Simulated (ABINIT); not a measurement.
Crystal: HgS.

```
Hg S
1.0
     0.00000    2.92585    2.92585
     2.92585    0.00000    2.92585
     2.92585    2.92585    0.00000
Hg S
1 1
Direct
  0.00000 0.00000 0.00000
  0.75000 0.75000 0.75000
```

Measurements of this composition are mostly on another form, of space group No. 152.

Base run:

```yaml
Program: ABINIT 10.8.3 (patched build)
Functional: AM05
Potentials_or_basis: JTH PAW PBE v2.0
Cutoff: 544 eV
k_mesh: 8 × 8 × 8
Occupations: fermi-dirac, width 0.05 eV
Spin: no spin polarisation
```

Its results: band gap on the k mesh none (metal or under the smearing width); pressure 1.4 GPa.

Question: The run is repeated on the same cell with these changes: functional from AM05 to PW91. What comes out?

Answer: Band gap on the k mesh none (metal or under the smearing width); pressure 4.3 GPa.

PW91 binds less tightly than AM05, so the same cell stands under more pressure.

Caveats: the PAW data sets were made with another functional, which shifts forces and pressure a little; spin-orbit coupling is left out, which moves the levels of the heavy elements.

Wall times with 2 atoms in the input: AM05 band structure, 2 min; PW91 band structure, 2.3 min. They ran on one thread of Arm Neoverse V1. Launch command: `abinit run.abi > log 2>&1`. This isn't a like-for-like benchmark. The hosts were shared with other jobs.
